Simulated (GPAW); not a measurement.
Runs of GPAW 26.7.0 on Li2O. It takes space group Fm-3m (No. 225, cubic). Conventional cell: a = 4.654 Å, b = 4.654 Å, c = 4.654 Å, α = 90.00°, β = 90.00°, γ = 90.00°. O (site symmetry m-3m) is surrounded by 8 Li at 2.02 Å. Li (site symmetry -43m) has 4 O at 2.02 Å as nearest neighbours. The cell comes from a database or a generator and needn't be the stable form of this composition.

| task | level | potentials or basis | cell | band path | band points | gap on the mesh (eV) | pressure (GPa) |
| --- | --- | --- | --- | --- | --- | --- | --- |
| band structure | PBEsol | PAW data sets generated in the run's folder for this functional, pw | as given | GXWKGLUWLK,UX | 100 | (a) | (b) |
| single point | PBE | GPAW PAW data sets (gpaw-data 1.2.1), pw | atoms moved at random, drawn with an rms of 0.05 Å | - | - | 4.86 | 1.4 |
| band structure | r2SCAN | GPAW PAW data sets (gpaw-data 1.2.1), pw | as given | GXWKGLUWLK,UX | 100 | 5.65 | -1.8 |
| band structure | LDA | the program's PAW data sets (release 1.2.1) made for this functional, pw | as given | GXWKGLUWLK,UX | 100 | 4.77 | -5.1 |

Alike in all rows: no spin polarisation; k mesh 10 × 10 × 10; cutoff (eV) 800; smearing fermi-dirac 0.05 eV.

Q: Fill in the values left out.

A: (a) 4.79; (b) -3.1.

Caveats: the PAW data sets were made with another functional, which shifts forces and pressure a little (some runs).

A k mesh can miss the band edges.

Wall times with 3 atoms in the input: LDA band structure, 30 s; PBEsol band structure, 36 s; r2SCAN band structure, 89 s; PBE single point, 2.2 min. They ran on one thread of Intel Xeon Platinum 8375C (Ice Lake). This isn't a like-for-like benchmark. The hosts were shared with other jobs.
